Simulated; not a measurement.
# CaMnO3 under changes of volume

One of the cells (10.989 Å³/atom); the others are scaled copies at fixed shape and fractional positions:

```
Mn Ca O
1.0
     3.80172    0.00000    0.00000
     0.00000    3.80172    0.00000
     0.00000    0.00000    3.80172
Mn Ca O
1 1 3
Direct
  0.00000 0.00000 0.00000
  0.50000 0.50000 0.50000
  0.00000 0.00000 0.50000
  0.00000 0.50000 0.00000
  0.50000 0.00000 0.00000
```

Measurements of this composition are mostly on another form, of space group No. 62.

* Program: an electronic-structure code
* Functional: PBE
* Potentials or basis: built-in PAW
* Cutoff: 420 eV (not typed: the program's choice for these potentials)
* k mesh: 7 × 7 × 7
* Occupations: fermi-dirac, width 0.05 eV
* Spin: collinear spin, ferromagnetic start
* Starting moments: [4.0, 0.0, 0.0, 0.0, 0.0] μB

```csv
volume (Å³/atom),energy over the lowest point (meV/atom),pressure (GPa),moment (μB per cell)
10.330,6.86,6.6,3.00
10.550,0.79,2.4,3.00
10.769,0.00,-1.3,3.00
10.989,4.12,-4.6,3.01
11.209,12.55,-7.5,3.02
11.429,?,?,?
11.649,40.32,-12.4,3.06
```

Question: What does the run at 11.429 Å³/atom give?

Answer: Energy over the lowest point 24.75 meV/atom; pressure -10.1 GPa; moment 3.04 μB per cell.

Worked out: A Birch-Murnaghan fit of order 3 (a polynomial in V^(-2/3)) to the other rows has its minimum at 10.69 Å³/atom with B0 = V·E''(V) = 178 GPa and B' = 4.7. It gives 24.73 meV/atom at 11.429 Å³/atom, against the run's 24.75, and -dE/dV = -10.2 GPa, against -10.1. A parabola through the other rows of the moment, of slope 0.0881 μB per Å³/atom there, gives 3.04 μB, against the run's 3.04.

Energies are extrapolated to zero smearing.

Caveats: a cell with one magnetic atom can't hold antiferromagnetic order, which such compounds often take.

Cost: 7 timed runs behind this (PBE single point; inputs of 5 atoms) needed 3.2 to 4.5 s of wall time each (median 3.8 s), on 2 threads of Arm Neoverse V1. Launch command: `dft run input.yaml --threads 2 --pin off --max-ram 5120MiB --backend cpu --events-out ev --progress --plain --runs-dir out`. The hosts were shared, so the times are rough. The program was a development build.
